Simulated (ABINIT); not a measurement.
# InTe (Pm-3m) in ABINIT: settings compared

The runs below take InTe through equation of state, with LDA, PBEsol.

Everything below comes from runs of ABINIT 10.8.3 (patched build). Logs are shortened: lines on timing, memory, paths and dates and some standing lists are left out, and cuts for length are marked. The log counts tension as positive stress, the text compression.

## Step 1: Starting point

The structure is cubic, space group Pm-3m (No. 221). Conventional cell: a = 3.882 Å, b = 3.882 Å, c = 3.882 Å, α = 90.00°, β = 90.00°, γ = 90.00°. Around Te (site symmetry m-3m) lie 8 In at 3.36 Å. In (site symmetry m-3m) has 8 Te at 3.36 Å as nearest neighbours.

The cell comes from a database or a generator and needn't be the stable form of this composition.

## Step 2: Equation of state, LDA

The input, run.abi:

```
# Datasets: one volume each
ndtset 7
getwfk -1
scalecart1 3*0.9795861087
scalecart2 3*0.9864848297
scalecart3 3*0.9932883884
scalecart4 3*1.0000000000
scalecart5 3*1.0066227096
scalecart6 3*1.0131594038
scalecart7 3*1.0196128224

# Pseudopotentials
pp_dirpath "./"
pseudos "Te.LDA_PW-JTH.xml, In.LDA_PW-JTH.xml"

# Structure
acell 3.882356 3.882356 3.882356 Angstrom
rprim
     1.0000000000     0.0000000000     0.0000000000
     0.0000000000     1.0000000000     0.0000000000
     0.0000000000     0.0000000000     1.0000000000
ntypat 2
znucl 52 49
natom 2
typat 1 2
xred
     0.5000000000     0.5000000000     0.5000000000
     0.0000000000     0.0000000000     0.0000000000

# Plane-wave basis
ecut 22.0
pawecutdg 44.0

# k points
kptopt 1
ngkpt 7 7 7
nshiftk 1
shiftk 0.0 0.0 0.0

# Exchange and correlation
ixc 7

# Bands and occupations
nband 14
occopt 3
tsmear 0.05 eV

# SCF cycle
nstep 100
tolvrs 1.0e-9

# Output
iomode 3
prtwf 1
prtden 0
prteig 0
prtebands 0
enunit 1
```

Potentials or basis: JTH PAW LDA v2.0.

Command:

```console
> abinit run.abi > log 2>&1
```

run.abo:

```text
.Version 10.8.3 of ABINIT
 DATASET    1 : space group Pm -3 m (#221); Bravais cP (primitive cubic)
================================================================================
 Values of the parameters that define the memory need for DATASET  1.
     intxc =       0    ionmov =       0      iscf =      17    lmnmax =      18
     lnmax =       6     mgfft =      32  mpssoang =       3    mqgrid =    3001
     natom =       2  nloc_mem =       2    nspden =       1   nspinor =       1
    nsppol =       1      nsym =      48    n1xccc =       1    ntypat =       2
    occopt =       3   xclevel =       1
       mpw =        1841          nfft =       32768          nkpt =          20
 PAW method is used; the additional fine FFT grid is defined by:
   mgfftf=        45    nfftf =     91125
================================================================================
================================================================================
[... 71 lines left out ...]
 DATASET    7 : space group Pm -3 m (#221); Bravais cP (primitive cubic)
================================================================================
 Values of the parameters that define the memory need for DATASET  7.
     intxc =       0    ionmov =       0      iscf =      17    lmnmax =      18
     lnmax =       6     mgfft =      32  mpssoang =       3    mqgrid =    3001
     natom =       2  nloc_mem =       2    nspden =       1   nspinor =       1
    nsppol =       1      nsym =      48    n1xccc =       1    ntypat =       2
    occopt =       3   xclevel =       1
       mpw =        2078          nfft =       32768          nkpt =          20
 PAW method is used; the additional fine FFT grid is defined by:
   mgfftf=        48    nfftf =    110592
================================================================================
================================================================================

--------------------------------------------------------------------------------
------------- Echo of variables that govern the present computation ------------
--------------------------------------------------------------------------------
 -outvars: echo values of preprocessed input variables --------
            acell      7.3365895633E+00  7.3365895633E+00  7.3365895633E+00 Bohr
              amu      1.27600000E+02  1.14820000E+02
             ecut      2.20000000E+01 Hartree
           enunit           1
           getwfk          -1
              ixc           7
           jdtset        1    2    3    4    5    6    7
         kptrlatt        7    0    0      0    7    0      0    0    7
          kptrlen1     5.03077485E+01
          kptrlen2     5.06620401E+01
          kptrlen3     5.10114446E+01
          kptrlen4     5.13561269E+01
          kptrlen5     5.16962437E+01
          kptrlen6     5.20319430E+01
          kptrlen7     5.23633655E+01
            natom           2
            nband          14
           ndtset           7
            ngfft          32      32      32
          ngfftdg1         45      45      45
          ngfftdg2         45      45      45
          ngfftdg3         45      45      45
          ngfftdg4         45      45      45
          ngfftdg5         48      48      48
          ngfftdg6         48      48      48
          ngfftdg7         48      48      48
             nkpt          20
            nstep         100
             nsym          48
           ntypat           2
           occopt           3
        pawecutdg      4.40000000E+01 Hartree
           prtden           0
        prtebands           0
           prteig           0
            rprim1     9.7958610870E-01  0.0000000000E+00  0.0000000000E+00
                       0.0000000000E+00  9.7958610870E-01  0.0000000000E+00
                       0.0000000000E+00  0.0000000000E+00  9.7958610870E-01
            rprim2     9.8648482970E-01  0.0000000000E+00  0.0000000000E+00
                       0.0000000000E+00  9.8648482970E-01  0.0000000000E+00
                       0.0000000000E+00  0.0000000000E+00  9.8648482970E-01
            rprim3     9.9328838840E-01  0.0000000000E+00  0.0000000000E+00
                       0.0000000000E+00  9.9328838840E-01  0.0000000000E+00
                       0.0000000000E+00  0.0000000000E+00  9.9328838840E-01
            rprim4     1.0000000000E+00  0.0000000000E+00  0.0000000000E+00
                       0.0000000000E+00  1.0000000000E+00  0.0000000000E+00
                       0.0000000000E+00  0.0000000000E+00  1.0000000000E+00
            rprim5     1.0066227096E+00  0.0000000000E+00  0.0000000000E+00
                       0.0000000000E+00  1.0066227096E+00  0.0000000000E+00
                       0.0000000000E+00  0.0000000000E+00  1.0066227096E+00
            rprim6     1.0131594038E+00  0.0000000000E+00  0.0000000000E+00
                       0.0000000000E+00  1.0131594038E+00  0.0000000000E+00
                       0.0000000000E+00  0.0000000000E+00  1.0131594038E+00
            rprim7     1.0196128224E+00  0.0000000000E+00  0.0000000000E+00
                       0.0000000000E+00  1.0196128224E+00  0.0000000000E+00
                       0.0000000000E+00  0.0000000000E+00  1.0196128224E+00
          spgroup         221
           tolvrs      1.00000000E-09
           tsmear      1.83746611E-03 Hartree
            typat      1  2
           useylm           1
           xangst1     1.9015510033E+00  1.9015510033E+00  1.9015510033E+00
                       0.0000000000E+00  0.0000000000E+00  0.0000000000E+00
           xangst2     1.9149426487E+00  1.9149426487E+00  1.9149426487E+00
                       0.0000000000E+00  0.0000000000E+00  0.0000000000E+00
           xangst3     1.9281495672E+00  1.9281495672E+00  1.9281495672E+00
                       0.0000000000E+00  0.0000000000E+00  0.0000000000E+00
           xangst4     1.9411780000E+00  1.9411780000E+00  1.9411780000E+00
                       0.0000000000E+00  0.0000000000E+00  0.0000000000E+00
           xangst5     1.9540338582E+00  1.9540338582E+00  1.9540338582E+00
                       0.0000000000E+00  0.0000000000E+00  0.0000000000E+00
           xangst6     1.9667227451E+00  1.9667227451E+00  1.9667227451E+00
                       0.0000000000E+00  0.0000000000E+00  0.0000000000E+00
           xangst7     1.9792499794E+00  1.9792499794E+00  1.9792499794E+00
                       0.0000000000E+00  0.0000000000E+00  0.0000000000E+00
            xcart1     3.5934106107E+00  3.5934106107E+00  3.5934106107E+00
                       0.0000000000E+00  0.0000000000E+00  0.0000000000E+00
            xcart2     3.6187171530E+00  3.6187171530E+00  3.6187171530E+00
                       0.0000000000E+00  0.0000000000E+00  0.0000000000E+00
            xcart3     3.6436746118E+00  3.6436746118E+00  3.6436746118E+00
                       0.0000000000E+00  0.0000000000E+00  0.0000000000E+00
            xcart4     3.6682947816E+00  3.6682947816E+00  3.6682947816E+00
                       0.0000000000E+00  0.0000000000E+00  0.0000000000E+00
            xcart5     3.6925888327E+00  3.6925888327E+00  3.6925888327E+00
                       0.0000000000E+00  0.0000000000E+00  0.0000000000E+00
            xcart6     3.7165673539E+00  3.7165673539E+00  3.7165673539E+00
                       0.0000000000E+00  0.0000000000E+00  0.0000000000E+00
            xcart7     3.7402403957E+00  3.7402403957E+00  3.7402403957E+00
                       0.0000000000E+00  0.0000000000E+00  0.0000000000E+00
             xred      5.0000000000E-01  5.0000000000E-01  5.0000000000E-01
                       0.0000000000E+00  0.0000000000E+00  0.0000000000E+00
            znucl       52.00000   49.00000

================================================================================

 chkinp: Checking input parameters for consistency, jdtset=   1.

 chkinp: Checking input parameters for consistency, jdtset=   2.

 chkinp: Checking input parameters for consistency, jdtset=   3.

 chkinp: Checking input parameters for consistency, jdtset=   4.
[... 31 lines left out ...]
 getcut: wavevector=  0.0000  0.0000  0.0000  ngfft=  32  32  32
         ecut(hartree)=     22.000   => boxcut(ratio)=   2.10881

 Fine grid specifications (used for densities):

 getcut: wavevector=  0.0000  0.0000  0.0000  ngfft=  45  45  45
         ecut(hartree)=     44.000   => boxcut(ratio)=   2.05033

--- Pseudopotential description ------------------------------------------------
- pspini: atom type   1  psp file is ./Te.LDA_PW-JTH.xml
 Pseudopotential format is: paw10
 basis_size (lnmax)=  4 (lmn_size=  8), orbitals=   0   0   1   1
 Spheres core radius: rc_sph= 2.31107438
 Shapefunction is SIN type: shapef(r)=[sin(pi*r/rshp)/(pi*r/rshp)]**2
 Radius for shape functions =  2.10488624
 Compensation charge density is not taken into account in XC energy/potential

- pspini: atom type   2  psp file is ./In.LDA_PW-JTH.xml
 Pseudopotential format is: paw10
 basis_size (lnmax)=  6 (lmn_size= 18), orbitals=   0   0   1   1   2   2
 Spheres core radius: rc_sph= 2.50644782
 Shapefunction is BESSEL type: shapef(r,l)=aa(1,l)*jl(q(1,l)*r)+aa(2,l)*jl(q(2,l)*r)
 Radius for shape functions =  1.40569481
 Compensation charge density is not taken into account in XC energy/potential

   2.54378570E+03                                ecore*ucvol(ha*bohr**3)
--------------------------------------------------------------------------------

[... 7 lines left out ...]

     iter   Etot(hartree)      deltaE(h)  residm     nres2
 ETOT  1  -66.554412526339    -6.655E+01 1.610E-01 8.236E-01
 ETOT  2  -66.612238540620    -5.783E-02 1.032E-02 2.636E-01
 ETOT  3  -66.612093514421     1.450E-04 2.870E-03 6.245E-02
 ETOT  4  -66.612047856649     4.566E-05 1.427E-03 1.062E-03
 ETOT  5  -66.612047661829     1.948E-07 9.818E-04 1.041E-05
 ETOT  6  -66.612047701391    -3.956E-08 6.328E-04 5.584E-07
 ETOT  7  -66.612047702038    -6.470E-10 5.537E-04 1.195E-07
 ETOT  8  -66.612047702009     2.879E-11 3.515E-04 3.121E-09
 ETOT  9  -66.612047702011    -2.132E-12 2.665E-04 2.499E-10
[... 1189 lines left out ...]
 Cartesian components of stress tensor (hartree/bohr^3)
  sigma(1 1)=  1.81720004E-04  sigma(3 2)=  0.00000000E+00
  sigma(2 2)=  1.81720004E-04  sigma(3 1)=  0.00000000E+00
  sigma(3 3)=  1.81720004E-04  sigma(2 1)=  0.00000000E+00

-Cartesian components of stress tensor (GPa)         [Pressure= -5.3464E+00 GPa]
- sigma(1 1)=  5.34638711E+00  sigma(3 2)=  0.00000000E+00
- sigma(2 2)=  5.34638711E+00  sigma(3 1)=  0.00000000E+00
- sigma(3 3)=  5.34638711E+00  sigma(2 1)=  0.00000000E+00

== END DATASET(S) ==============================================================
================================================================================

 -outvars: echo values of variables after computation  --------
            acell      7.3365895633E+00  7.3365895633E+00  7.3365895633E+00 Bohr
           etotal1    -6.6612047702E+01
           etotal2    -6.6611473338E+01
           etotal3    -6.6610730324E+01
           etotal4    -6.6609811926E+01
           etotal5    -6.6608740704E+01
           etotal6    -6.6607498380E+01
           etotal7    -6.6606129079E+01
            fcart1    -0.0000000000E+00 -0.0000000000E+00 -0.0000000000E+00
                      -0.0000000000E+00 -0.0000000000E+00 -0.0000000000E+00
            fcart2    -0.0000000000E+00 -0.0000000000E+00 -0.0000000000E+00
                      -0.0000000000E+00 -0.0000000000E+00 -0.0000000000E+00
            fcart3    -0.0000000000E+00 -0.0000000000E+00 -0.0000000000E+00
                      -0.0000000000E+00 -0.0000000000E+00 -0.0000000000E+00
            fcart4    -0.0000000000E+00 -0.0000000000E+00 -0.0000000000E+00
                      -0.0000000000E+00 -0.0000000000E+00 -0.0000000000E+00
            fcart5    -0.0000000000E+00 -0.0000000000E+00 -0.0000000000E+00
                      -0.0000000000E+00 -0.0000000000E+00 -0.0000000000E+00
            fcart6    -0.0000000000E+00 -0.0000000000E+00 -0.0000000000E+00
                      -0.0000000000E+00 -0.0000000000E+00 -0.0000000000E+00
            fcart7    -0.0000000000E+00 -0.0000000000E+00 -0.0000000000E+00
                      -0.0000000000E+00 -0.0000000000E+00 -0.0000000000E+00
            rprim1     9.7958610870E-01  0.0000000000E+00  0.0000000000E+00
[... 30 lines left out ...]
           strten6     1.6699451686E-04  1.6699451686E-04  1.6699451686E-04
                       0.0000000000E+00  0.0000000000E+00  0.0000000000E+00
           strten7     1.8172000416E-04  1.8172000416E-04  1.8172000416E-04
                       0.0000000000E+00  0.0000000000E+00  0.0000000000E+00
           xangst1     1.9015510033E+00  1.9015510033E+00  1.9015510033E+00
                       0.0000000000E+00  0.0000000000E+00  0.0000000000E+00
           xangst2     1.9149426487E+00  1.9149426487E+00  1.9149426487E+00
                       0.0000000000E+00  0.0000000000E+00  0.0000000000E+00
           xangst3     1.9281495672E+00  1.9281495672E+00  1.9281495672E+00
                       0.0000000000E+00  0.0000000000E+00  0.0000000000E+00
           xangst4     1.9411780000E+00  1.9411780000E+00  1.9411780000E+00
                       0.0000000000E+00  0.0000000000E+00  0.0000000000E+00
           xangst5     1.9540338582E+00  1.9540338582E+00  1.9540338582E+00
                       0.0000000000E+00  0.0000000000E+00  0.0000000000E+00
           xangst6     1.9667227451E+00  1.9667227451E+00  1.9667227451E+00
                       0.0000000000E+00  0.0000000000E+00  0.0000000000E+00
           xangst7     1.9792499794E+00  1.9792499794E+00  1.9792499794E+00
                       0.0000000000E+00  0.0000000000E+00  0.0000000000E+00
             xred      5.0000000000E-01  5.0000000000E-01  5.0000000000E-01
                       0.0000000000E+00  0.0000000000E+00  0.0000000000E+00
 Calculation completed.
```

Run time: 70 s. Hardware: 1 thread of Arm Neoverse V1, shared host; peak memory 0.13 GiB.

What came out:

- Equilibrium volume: 26.03 Å³/atom (rough: see the caveat)
- Bulk modulus: 33 GPa (rough)

Energy against volume, from the lowest point:
```csv
volume (Å³/atom),energy (meV/atom)
27.503,0.00
28.088,7.81
28.674,17.92
29.259,30.42
29.844,44.99
30.429,61.90
31.014,80.53
```

Caveat: pressures at fixed basis lie under the slope of the energies; the fit is doubtful: noisy points or a state that changes with volume; the minimum lies near or beyond the end of the volumes run. Spin-orbit coupling is left out, which matters for the levels of Te.

[end of part 1 of 2]
